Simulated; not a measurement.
**Trial inputs on SnAs**

The reference input for the program (plane-wave DFT with PAW):

```yaml
crystal:
  lattice:
    - [0.0, 2.8405, 2.8405]
    - [2.8405, 0.0, 2.8405]
    - [2.8405, 2.8405, 0.0]
  atoms:
    - { symbol: Sn, position: [0.0, 0.0, 0.0] }
    - { symbol: As, position: [0.5, 0.5, 0.5] }
basis:
  ecutwfc: 420
kpoints:
  mp_grid: { grid: [4, 4, 4] }
hamiltonian:
  xc: pbe
scf:
  occupations: { method: gaussian, width: 0.1 }
output:
  forces: true
  stress: true
  eigenvalues: true
```

Command:

```bash
dft run input.yaml --threads 1 --pin off --max-ram 1331MiB --backend cpu --events-out ev --progress --plain --runs-dir out
```

The run converges in 6 SCF iterations on 8 irreducible k-points: pressure 4.31 GPa, no gap.

Settings here are deliberately varied, not converged. Each trial's input is given as a difference from the reference's; energies are extrapolated to zero smearing where there is one, and pressure is positive in compression.

**Question.** Trial 1:

```diff
 basis:
-  ecutwfc: 420
+  ecutwfc: 630
 kpoints:
-  mp_grid: { grid: [4, 4, 4] }
+  mp_grid: { kspacing: 0.58 }
 hamiltonian:
-  xc: pbe
+  xc: lda
+  dispersion: d3bjatm
 scf:
+  n_extra_bands: 20
+  eigensolver: { mixed_precision: false }
+  max_iter: 81
```

How does this run end?

**Answer.** The run converges in 6 SCF iterations on 8 irreducible k-points: pressure -3.71 GPa, no gap. It warns that the dispersion damping is borrowed from another functional.

**Question.** Trial 2:

```diff
 basis:
-  ecutwfc: 420
+  ecutwfc: "8 Ha"
 scf:
+  eigensolver: { kind: cg }
+  max_iter: 79
 output:
-  stress: true
+  stress: false
```

How does this run end?

**Answer.** The program refuses the input:

```text
Error: YAML parse error: error: line 17 column 24: unknown variant `cg`, expected one of auto, dense, davidson, support_functions
```

Next try, with these keys changed back:

```diff
 scf:
-  eigensolver: { kind: cg }
```

The run converges in 7 SCF iterations on 8 irreducible k-points: energy 2.34 eV per atom above the reference, no gap. It warns that the cutoff lies under the recommended one, 420 eV for these potentials.